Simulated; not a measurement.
# Rb3Bi2: competing structures

The calculation used DFT PBE, scalar-relativistic, plane waves, PAW. Settings: cutoff 420 eV, Γ-centred meshes no coarser than 0.19 Å⁻¹ for metals and 0.3 Å⁻¹ for insulators (2π included), Gaussian smearing.

All energies are static (0 K, no zero-point motion). The comparison covers the computed candidates alone. For metals, differences of a few meV/atom aren't resolved. Spin–orbit coupling is left out. No run is spin-polarised.

```csv
#,started from,space group,atoms,V (Å³/atom),ΔE (meV/atom),gap on mesh (eV)
1,database cell,C2/c (No. 15),10,48.4,0,0.00
2,a random cell,R-3m (No. 166),5,49.3,163,0.00
```

The lowest structure: Space group C2/c (No. 15), monoclinic, a = 9.899 Å, b = 10.247 Å, c = 9.909 Å, β = 105.4°. Rb on Wyckoff site f (4 atoms of the primitive cell) has 6 Bi at 3.80–4.15 Å and 4 Rb at 3.99–4.33 Å (next Rb at 4.79 Å); around Rb on Wyckoff site e (2 atoms of the primitive cell) lie 6 Bi at 3.93–4.12 Å, 2 Rb at 3.99 Å, 2 Rb at 4.31 Å and 4 Rb at 4.79–4.81 Å; Bi has 1 Bi at 3.01 Å. Its energy against the elements is -0.32 eV/atom. Formation energies are uncorrected and refer to the lowest elemental structures computed at the same level.

```
Rb Bi
1.0
     4.94930   -5.12358    0.00000
     4.94930    5.12358    0.00000
    -2.63482    0.00000    9.55262
Rb Bi
6 4
Direct
  0.75800 0.65694 0.48360
  0.24200 0.34306 0.51640
  0.34306 0.24200 0.01640
  0.65694 0.75800 0.98360
  0.15936 0.84064 0.25000
  0.84064 0.15936 0.75000
  0.88346 0.31294 0.15746
  0.11654 0.68705 0.84254
  0.68705 0.11654 0.34254
  0.31294 0.88346 0.65746
```

The second: Space group R-3m (No. 166), trigonal, a = 8.002 Å, c = 13.342 Å. Rb has 2 Bi at 3.77 Å, 4 Rb at 4.00 Å and 4 Bi at 4.26 Å; around Bi lie 1 Bi at 2.93 Å.

Cost: 6 of the runs behind this needed 4.5 s to 7.8 min of wall time each (median 47 s), on 1 to 4 threads of Arm Neoverse V2 (where recorded). Launch command of the longest: `dft run input.yaml --threads 1 --pin off --max-ram 2560MiB --backend cpu --events-out ev --progress --plain --runs-dir out`. Some hosts were shared with other jobs. The program was a development build.
